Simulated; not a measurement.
## Structures of VIr$_{3}$: which is lowest?

Plane-wave DFT with scalar-relativistic PAW potentials, cutoff 420 eV, Γ-centred meshes chosen by cell and gap, Gaussian smearing with energies taken to zero width. Every cell was relaxed (cell and atoms) in a run of its own, within the symmetry of its start. Functional: PBE.

Relaxed structures (starts from databases or built by putting these elements on another compound's sites):
A. Pm-3m, 4 atoms in the computed cell, a = 3.834 Å; sites (symmetry × multiplicity) V m-3m × 1, Ir 4/mm.m × 3; start: database
B. Pm-3n, 8 atoms in the computed cell, a = 4.901 Å; sites (symmetry × multiplicity) V m-3. × 2, Ir -4m.2 × 6; start: built

Q: Rank them by energy. Could pressure change the order?

A:
| structure | group | E − E(lowest) (meV/atom) | V (Å³/atom) | gap on mesh (eV) |
| --- | --- | --- | --- | --- |
| A | Pm-3m | 0.0 | 14.09 | 0.00 |
| B | Pm-3n | 567 | 14.72 | 0.00 |

A is lowest, 567 meV/atom under B. The lowest is also the densest of these, so pressure wouldn't bring one of the others in at first order. Other structures may lie lower than all of these, and vibrations aren't counted.

Spin-orbit coupling is left out, which matters for the bands of heavy elements.

Timing: of two timed runs behind this (PBE cell relaxation; inputs of 4 to 8 atoms), the shorter needed 39 s of wall time and the longer 67 s, on one thread of Arm Neoverse V1 or Arm Neoverse V2. Launch command: `dft run input.yaml --threads 1 --pin off --max-ram 2560MiB --backend cpu --events-out ev --progress --plain --runs-dir out`. The hosts were shared with other jobs. The program was a development build.
